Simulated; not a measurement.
# VH2: checking dH/dP = V

Level of theory: DFT r2SCAN, scalar-relativistic, plane waves, PAW. Run with 500 eV cutoff, 16×16×16 k-mesh, Gaussian smearing of 0.10 eV, collinear spin.

The relaxed crystal:

```yaml
crystal:
  lattice:
    - [0.00000, 2.09375, 2.09375]
    - [2.09375, 0.00000, 2.09375]
    - [2.09375, 2.09375, 0.00000]
  atoms:
    - { symbol: V, position: [0.00000, 0.00000, 0.00000] }
    - { symbol: H, position: [0.25000, 0.25000, 0.25000] }
    - { symbol: H, position: [0.75000, 0.75000, 0.75000] }
```

Cell and atoms were relaxed at each target pressure within the start's symmetry (Fm-3m), at zero temperature; other phases can be more stable under pressure. H = E + PV with P the target; E is the free energy at the smearing used, whose derivative the pressure is, per atom and counted from zero pressure. The mesh named is that at zero pressure; some other pressures ran on another.

With moments and this functional the run may sit in a state above the lowest one. Starting moments were lost in some runs.

```csv
P (GPa),V (Å³/atom),E − E0 (meV),H − H0 (meV)
0,6.119,0.0,0.0
3,6.025,0.9,113.7
8,5.880,5.8,299.4
15,5.704,18.3,552.3
30,5.396,60.8,1071.3
60,4.951,183.2,2037.3
```

Thermodynamics gives dH/dP = V along a relaxed path. Integrate V over P by the trapezoid rule and compare with the computed enthalpies.

With 1 eV/Å³ = 160.22 GPa, each step adds the mean volume times ΔP / 160.22:
```
P (GPa)  ∫V dP (meV) H − H0 (meV) difference (meV)
      3        113.7         113.7               0.0
      8        299.5         299.4               0.1
     15        552.5         552.3               0.2
     30       1072.2        1071.3               0.9
     60       2040.9        2037.3               3.6
```

V(P) curves upward, so the trapezoid rule runs high; integrating a smooth curve through the same points (P as a polynomial of degree 4 in ln V) puts that excess at about 3.4 meV at 60 GPa, against the 3.6 meV found.

At 60 GPa, how much of the enthalpy change is stored energy and how much is the PV term?

E rises by 183 meV/atom and PV is 60 × 4.951 / 160.22 = 1854 meV/atom, so PV makes 91 % of ΔH. So between rival structures at high pressure a small difference in volume can outweigh the difference in energy: 1 % of this volume is worth 18.5 meV/atom at this pressure.

What bulk modulus do the lowest pressures give?

From the pressures that the runs reached, -2.93 GPa (6.220 Å³) and 2.97 GPa (6.025 Å³), B = −ΔP/Δln V = 5.90 / 0.0318 = 185 GPa, a mean over that range.

Time and hardware: 7 of the runs behind this (inputs of 3 atoms) took 13 s to 2 min of wall time each (median 14 s), on one thread of Arm Neoverse V1 or Arm Neoverse V2. For example: r2SCAN cell relaxation, 2 min. Launch command: `dft run input.yaml --threads 1 --pin off --max-ram 2560MiB --backend cpu --events-out ev --progress --plain --runs-dir out`. The hosts were shared with other jobs. The program was a development build.
